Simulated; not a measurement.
## TiRh under changes of volume

One of the cells (15.116 Å³/atom); the others are scaled copies at fixed shape and fractional positions:

```
CELL_PARAMETERS angstrom
3.11520 0.00000 0.00000
0.00000 3.11520 0.00000
0.00000 0.00000 3.11520
ATOMIC_POSITIONS crystal
Rh 0.00000 0.00000 0.00000
Ti 0.50000 0.50000 0.50000
```

The cell comes from a database or a generator and needn't be the stable form of this composition.

```yaml
Program: an electronic-structure code
Functional: PBEsol
Potentials_or_basis: built-in PAW
Cutoff: "420 eV (not typed: the program's choice for these potentials)"
k_mesh: 9 × 9 × 9
Occupations: fermi-dirac, width 0.05 eV
Spin: no spin polarisation
```

| volume (Å³/atom) | energy over the lowest point (meV/atom) | pressure (GPa) |
| --- | --- | --- |
| 14.209 | 3.66 | 4.3 |
| 14.511 | 0.00 | -0.3 |
| 14.813 | ? | ? |
| 15.116 | 16.23 | -8.0 |
| 15.418 | 34.47 | -11.2 |
| 15.720 | 58.49 | -14.1 |
| 16.023 | 87.68 | -16.7 |

Problem. What does the run at 14.813 Å³/atom give?

Solution. Energy over the lowest point 4.48 meV/atom; pressure -4.4 GPa.

Worked out: A Birch-Murnaghan fit of order 3 (a polynomial in V^(-2/3)) to the other rows has its minimum at 14.49 Å³/atom with B0 = V·E''(V) = 209 GPa and B' = 4.6. It gives 4.46 meV/atom at 14.813 Å³/atom, against the run's 4.48, and -dE/dV = -4.4 GPa, against -4.4.

Energies are extrapolated to zero smearing.

Caveats: the PAW data sets come from PBE, with cores solved anew for the run's functional, which leaves a small shift of forces and pressure.

Timing: 7 timed runs behind this (PBEsol single point; inputs of 2 atoms) needed 1 to 1.6 s of wall time each (median 1.2 s), on one thread of Intel Xeon at 2.3 GHz. Launch command: `dft run input.yaml --threads 1 --pin off --max-ram 3584MiB --backend cpu --events-out ev --progress --plain --runs-dir out`. The hosts were shared with other jobs. The program was a development build.
